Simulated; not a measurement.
## TiAu: what symmetry allows forces and stress to be

```xyz
2
Lattice="3.4280 0.0000 0.0000 0.0000 3.3864 0.1952 0.0000 0.1952 3.1568" Properties=species:S:1:pos:R:3 pbc="T T T"
Ti    1.7140    1.8175    1.6639
Au    0.0000   -0.0267    0.0121
```

Computed with DFT PBE, scalar-relativistic, plane waves, PAW.

Settings: cutoff 420 eV, Γ-centred mesh 12×12×12 on the computed 2-atom cell, Gaussian smearing of 0.10 eV; no spin polarisation.

This distorted cell has space group Pm, with 2 operations.

Question: Without a calculation: in which directions can each atom feel a force?

Answer: A force must be left unchanged by every operation that keeps its atom in place, so it lies in the space that those operations leave fixed. Atoms that the group maps onto each other feel forces of one size.
```csv
atom,site symmetry,operations at the site,equivalent to atom,allowed force (Cartesian)
Ti1,m,2,1,"in the plane normal to (1.00, 0.00, 0.00)"
Au2,m,2,2,"in the plane normal to (1.00, 0.00, 0.00)"
```

That leaves 4 independent force components of 6, tied by 2 conditions that the forces sum to zero, so 2 remain. A relaxation in this cell that keeps the symmetry moves the atoms in these directions alone.

Question: And the stress tensor?

Answer: It must be invariant under the point group, which leaves 4 independent components: xz, xy vanish.

Question: Do the computed values obey this?

Answer: Yes. Forces (eV/Å):
```
Ti1  0.000 -0.153  0.123
Au2  0.000  0.153 -0.123
```

Stress (GPa, compression positive, xx yy zz yz xz xy): -4.73 -5.45 -5.34 -4.82 0.00 0.00. The program imposes the same operations on density, forces and stress, so this confirms the analysis and is no independent test of the calculation.

Spin–orbit coupling is left out, which can shift energies with elements as heavy as these.

Cost: the PBE single point behind this (2 atoms in its input) took 13 s on one thread (processor not recorded). The command was `dft run input.yaml --threads 1 --pin off --max-ram 1331MiB --backend cpu --events-out ev --progress --plain --runs-dir out`. The program was a development build.
